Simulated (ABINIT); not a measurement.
The system is TlI.

```xyz
2
Lattice="4.1980 0.0000 0.0000 0.0000 4.1980 0.0000 0.0000 0.0000 4.1980" Properties=species:S:1:pos:R:3 pbc="T T T"
Tl    0.0000    0.0000    0.0000
I     2.0990    2.0990    2.0990
```

Base run:

```yaml
Program: ABINIT 10.8.3 (patched build)
Functional: PBEsol
Potentials_or_basis: PseudoDojo NC SR PBEsol v0.4.1 standard
Cutoff: 952 eV
k_mesh: 6 × 6 × 6
Occupations: fermi-dirac, width 0.05 eV
Spin: no spin polarisation
```

Its results: band gap on the k mesh 1.52 eV, indirect (least direct gap 1.87 eV); pressure -0.9 GPa.

Task: The run is repeated on the same cell with these changes: functional from PBEsol to LDA; potentials or basis from PseudoDojo NC SR PBEsol v0.4.1 standard to JTH PAW LDA v2.0; cutoff from 952 eV to 599 eV. What comes out?

Result: Band gap on the k mesh 1.46 eV, indirect (least direct gap 1.81 eV); pressure -2.2 GPa.

Caveats: spin-orbit coupling is left out, which as a rule narrows the gap of such compounds by several tenths of an eV.

Wall-clock times with 2 atoms in the input: PBEsol single point, 20 s; LDA band structure, 40 s. They ran on 4 MPI ranks of AMD EPYC 7R43 (Zen 3). Launch command: `mpirun --bind-to none -np 4 abinit run.abi > log 2>&1`. The times give a sense of scale, and aren't a controlled comparison. The hosts were shared, so the times are rough.
